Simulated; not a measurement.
The system is TePtSe.

```
Pt Te Se
1.0
     3.90767    0.00000    0.00000
    -1.95383    3.38414    0.00000
     0.00000    0.00000    5.34241
Pt Te Se
1 1 1
Direct
  0.33333 0.66667 0.99249
  0.00000 0.00000 0.25261
  0.66667 0.33333 0.75490
```

The cell comes from a database or a generator and needn't be the stable form of this composition.

Base run:

```yaml
Program: an electronic-structure code
Functional: r2SCAN
Potentials_or_basis: built-in PAW
Cutoff: 500 eV
Density_cutoff: 2000 eV
k_mesh: 8 × 8 × 5
Occupations: fermi-dirac, width 0.05 eV
Spin: no spin polarisation
```

Its results: band gap on the k mesh none (metal or under the smearing width); pressure 0.1 GPa; largest force 0.020 eV/Å.

Q: After a change of settings the same cell gave: band gap on the k mesh none (metal or under the smearing width); pressure -4.5 GPa; largest force 0.232 eV/Å. Which change was it?
A. functional from r2SCAN to PBEsol; cutoff from 500 eV to 420 eV; density cutoff from 2000 eV to 1680 eV; k mesh from 8 × 8 × 5 to 8 × 8 × 4
B. functional from r2SCAN to PBEsol; cutoff from 500 eV to 420 eV; density cutoff from 2000 eV to 1680 eV
C. functional from r2SCAN to PBEsol; cutoff from 500 eV to 420 eV; density cutoff from 2000 eV to 1680 eV; spin from no spin polarisation to spin-orbit coupling, no magnetisation; potential files from those of the base run to others of the same set
D. functional from r2SCAN to LDA; cutoff from 500 eV to 420 eV; density cutoff from 2000 eV to 1680 eV

A: D.

Caveats: the PAW data sets come from PBE, with cores solved anew for the run's functional, which leaves a small shift of forces and pressure.

Not every run made on this cell is shown here.

Time and hardware: 14 timed runs behind this (inputs of 3 atoms) needed 11 to 84 s of wall time each (median 36 s), on 2 threads of various AMD EPYC and Intel Xeon processors, plus one NVIDIA H100 GPU for 2 of the runs. For example: LDA band structure, 11 s on 2 threads; r2SCAN band structure, 17 s on 2 threads; PBEsol band structure with spin-orbit coupling, 84 s on 2 threads. The times give a sense of scale, and aren't a controlled comparison. The hosts were shared, and the program was a development build.
